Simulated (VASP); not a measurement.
Here is a VASP 6.6.1 calculation.

Contents of INCAR:

```
  ALGO = Fast
  EDIFF = 1E-6
  ENCUT = 520
  GGA = PE
  ISIF = 2
  ISMEAR = -1
  LASPH = True
  LCHARG = True
  LELF = True
  LREAL = False
  LVHAR = True
  LWAVE = False
  NBANDS = 12
  NELM = 100
  PREC = Accurate
  SIGMA = 0.1
```

The input KPOINTS:

```
k-points
0
Gamma
  3 3 3
```

Contents of POSCAR:

```
CsH
1.0
    0.0000000000      3.1880000000      3.1880000000
    3.1880000000      0.0000000000      3.1880000000
    3.1880000000      3.1880000000      0.0000000000
Cs H
1 1
Direct
    0.0000000000      0.0000000000      0.0000000000
    0.5000000000      0.5000000000      0.5000000000
```

Potentials or basis: VASP PAW PBE potentials, release 64 (Cs_sv, H).

Run with:

```bash
$ cat potpaw_PBE.64/Cs_sv/POTCAR potpaw_PBE.64/H/POTCAR > POTCAR
$ mpirun -np 1 vasp_std > vasp.out
```

Question: Estimate the band gap on the k mesh.

Answer: 3.49 eV, direct.

Question: What does it give for the pressure?

Answer: 0.2 GPa.

Caveat: the k mesh is coarse (spacing up to 0.57 Å⁻¹), so the values aren't converged; spin-orbit coupling is left out, which moves the levels of the heavy elements; an odd mesh through Γ misses points on the zone boundary, where band edges often lie.

Timing: the PBE single point behind this (2 atoms in its input) took 8.1 s (wall time) on one MPI rank of Intel Xeon Platinum 8488C (Sapphire Rapids). The host was shared, so the time is rough.
